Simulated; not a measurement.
The cell is COD entry 9007815, as deposited and not checked against the literature; nothing was relaxed. The listed cell was then made from it by scaling, straining or moving an atom.

TaS2: DFT, PBEsol, PAW with the program's default frozen-core files, scalar-relativistic. What sets it apart from a plain run of this crystal: volume scaled by 1.02.

Command: `dft run input.yaml --threads 2 --pin off --max-ram 8192MiB --backend cpu --events-out ev --progress --plain --runs-dir out` The run took 3.9 s on 2 threads of Arm Neoverse V2 (shared host), peak memory 0.46 GiB.

```yaml
crystal:
  lattice:
    - [3.3359484493, 0.0, 0.0]
    - [-1.6679742246, 2.8890161028, 0.0]
    - [0.0, 0.0, 12.1771149176]
  atoms:
    - { symbol: Ta, position: [0.0, 0.0, 0.25] }
    - { symbol: Ta, position: [0.0, 0.0, 0.75] }
    - { symbol: S, position: [0.3333333333, 0.6666666667, 0.1212] }
    - { symbol: S, position: [0.6666666667, 0.3333333333, 0.6212] }
    - { symbol: S, position: [0.3333333333, 0.6666666667, 0.3788] }
    - { symbol: S, position: [0.6666666667, 0.3333333333, 0.8788] }
kpoints:
  mp_grid: { grid: [7, 7, 2] }
scf:
  occupations: { method: fermi_dirac, width: 0.01 }
hamiltonian:
  xc: pbesol
  pseudopotentials: { kind: paw }
output:
  forces: true
  stress: true
  eigenvalues: true
  efg: { contact_densities: true }
  write_density: true
  write_potential: true
  elf: true
  volumetric_format: npy
```

Output (standing set-up lines are left out):

```
Crystal: 6 atoms, lattice volume = 117.358 Å³
Basis set: ecut = 420 eV, 2321 PW (Γ), exchange–correlation on 48×48×180 points (8 copies of the dense FFT grid, shifted against one another)
SCF iter   1: F=—  HF=-23159.247586 eV  |F-HF|=—  |Δ(HF+E_count)|=         —  Δρ=6.34e-3  dr2=8.24e-2  ethr=1.77e-3  ⟨swp⟩=6.1  Hψ=2266  notcnv=0
preconditioner: auto → Resta (q_TF=auto, 2.367 Å⁻¹)  ε∞=7.2  [insulator: Δε(μ)=0.087 eV  Ē_g=8.056 eV  σ=0.010 eV  W_gap=0.56  n_scr=26 (ndim 8)  ℏωp=20.0 eV  f_vac=0.010  D(μ)=5.55/eV (n_scr^D=52)  ε∞_Penn≈7.2]
SCF iter   2: F=—  HF=-23159.240175 eV  |F-HF|=—  |Δ(HF+E_count)|=   7.41e-3  Δρ=3.09e-3  dr2=1.47e-2  ethr=1.65e-4  ⟨swp⟩=1.9  Hψ=647  notcnv=0  defer=17
SCF iter   3: F=—  HF=-23159.240085 eV  |F-HF|=—  |Δ(HF+E_count)|=   9.02e-5  Δρ=5.53e-4  dr2=3.60e-4  ethr=2.94e-5  ⟨swp⟩=2.1  Hψ=723  notcnv=0  defer=23
SCF iter   4: F=—  HF=-23159.240163 eV  |F-HF|=—  |Δ(HF+E_count)|=   7.75e-5  Δρ=1.02e-4  dr2=1.43e-5  ethr=7.19e-7  ⟨swp⟩=2.0  Hψ=729  notcnv=0  defer=23
SCF iter   5: F=—  HF=-23159.240157 eV  |F-HF|=—  |Δ(HF+E_count)|=   5.34e-6  Δρ=3.12e-5  dr2=2.10e-6  ethr=2.86e-8  ⟨swp⟩=2.1  Hψ=655  notcnv=0  defer=23
SCF iter   6: F=-23159.240160 eV  HF=-23159.240160 eV  |F-HF|=1.05e-7  |Δ(HF+E_count)|=   2.54e-6  Δρ=7.65e-6  dr2=9.78e-8  ethr=2.00e-10  ⟨swp⟩=12.1  Hψ=3789  notcnv=0
SCF 1 converged in 6 iterations: F = -23159.240160 eV  dr2 = 9.78e-8
  greatest PAW one-centre occupation: 1.000 electrons in one spin orbital (limit 2), on the Ta atom at site 1 (counted from 0), in its partial waves of l = 0
SCF converged after 6 iterations
Free energy (F): -23159.240160 eV
Harris-Foulkes:  -23159.240160 eV  (|F-HF|=1.05e-7)
Internal energy: -23159.238429 eV  (E = F + TS)
E sigma→0 (E₀):  -23159.239294 eV
Entropy (-TS):   -0.001731 eV (-0.289 meV/atom)
Fermi energy:    9.325155 eV
--- Per-component energies (eV) ---
  E_band       = -392.284899
  E_kinetic    = 1157.026943
  E_local      = -2859.440594  (includes V_loc(G=0)·N_el)
  E_nonlocal   = 147.962584
  E_hartree    = 1084.644575
  E_xc         = -818.255064
  E_vxc        = -756.823821  (∫ρ·V_xc dr)
  E_paw        = -18881.494620  (= ΣΔE_a)
  E_vpaw       = -250.304205  (= ΣTr[D̂ρ^β])
  E_aug_tail   = 0.000316  (compensation charges beyond the density's cutoff)
  E_ewald      = -2990.357660
  E_core_change = 0.675090  (= ΣΔE_core)
  E_smearing   = -0.001731  (= −TS)
  E_closure    = 0.000000  (closes the sum)
  Σ components = -23159.240160   (vs F -23159.240160, Δ=0.00e0)
--- Forces (eV/Å), atoms counted from 1 ---
  atom   1  Ta     0.00000000    -0.00000000     0.00000000
  atom   2  Ta    -0.00000000     0.00000000     0.00000000
  atom   3  S     -0.00000000    -0.00000000     0.41888422
  atom   4  S      0.00000000    -0.00000000     0.41888422
  atom   5  S     -0.00000000     0.00000000    -0.41888422
  atom   6  S      0.00000000    -0.00000000    -0.41888422
  max |Σ_I F_I| component: 1.11e-16 eV/Å
--- Stress (GPa, compression-positive) ---
       -4.340428      -0.000000       0.000000
       -0.000000      -4.340428       0.000000
        0.000000       0.000000      -3.383408
  P = ⅓ Tr σ = -4.0214 GPa (-40.214 kbar)
--- PAW observables at the nuclei: V_zz in 10²¹ V/m², potentials from the cell's mean, atoms counted from 1 ---
  atom   1  Ta V_zz =   -16.522234   η = 0.0000   by run symmetry: allowed
            electrostatic potential = -14487.754751 V   contact ρ = 8144146.135088 e/Å³
  atom   2  Ta V_zz =   -16.522234   η = 0.0000   by run symmetry: allowed
            electrostatic potential = -14487.754751 V   contact ρ = 8144146.135088 e/Å³
  atom   3  S  V_zz =    -3.487956   η = 0.0000   by run symmetry: allowed
            electrostatic potential = -1637.043748 V   contact ρ = 19702.654581 e/Å³
  atom   4  S  V_zz =    -3.487956   η = 0.0000   by run symmetry: allowed
            electrostatic potential = -1637.043748 V   contact ρ = 19702.654581 e/Å³
  atom   5  S  V_zz =    -3.487956   η = 0.0000   by run symmetry: allowed
            electrostatic potential = -1637.043748 V   contact ρ = 19702.654581 e/Å³
  atom   6  S  V_zz =    -3.487956   η = 0.0000   by run symmetry: allowed
            electrostatic potential = -1637.043748 V   contact ρ = 19702.654581 e/Å³
--- Band table (eV; the first three rows and the last of 16) ---
  k-point 0: bands = ["-58.5710", "-58.5709", "-25.0865", "-25.0864", "-24.9682", "-24.9682", "-24.9682", "-24.9682", "-4.7762", "-4.5072", "-3.3532", "-2.8649", "3.1731", "4.3663", "6.7818", "6.9320", "6.9320", "6.9714", "6.9714", "8.0569", "8.0569", "8.0929", "8.0929", "9.1502", "9.9560", "10.9885", "12.4768", "12.4768", "12.6052", "12.6052", "12.6862"]
  k-point 1: bands = ["-58.5710", "-58.5710", "-25.0865", "-25.0865", "-24.9682", "-24.9682", "-24.9682", "-24.9682", "-4.6599", "-4.6599", "-3.0953", "-3.0953", "3.6727", "3.6727", "6.9513", "6.9513", "6.9513", "6.9513", "7.8438", "7.8438", "8.0754", "8.0754", "8.0754", "8.0754", "10.6958", "10.6958", "12.5163", "12.5163", "12.5163", "12.5163", "12.7292"]
  k-point 2: bands = ["-58.5684", "-58.5684", "-25.0758", "-25.0757", "-25.0255", "-25.0255", "-24.9813", "-24.9813", "-4.4969", "-4.2323", "-3.2454", "-2.7990", "3.5166", "4.6898", "6.1338", "6.2115", "6.3613", "7.1624", "7.2262", "7.3308", "7.6167", "7.7067", "7.9543", "9.0812", "9.7977", "10.2733", "12.1395", "12.3945", "12.5086", "12.6299", "12.7392"]
  k-point 15: bands = ["-58.5563", "-58.5563", "-25.2101", "-25.2101", "-25.1266", "-25.1266", "-25.0241", "-25.0241", "-2.7651", "-2.7651", "-2.4963", "-2.4963", "4.3932", "4.3932", "4.4906", "4.4906", "5.6413", "5.6413", "6.0344", "6.0344", "6.5445", "6.5445", "7.6863", "7.6863", "9.7877", "9.7877", "12.0698", "12.0698", "13.2741", "13.2741", "14.0929"]
```
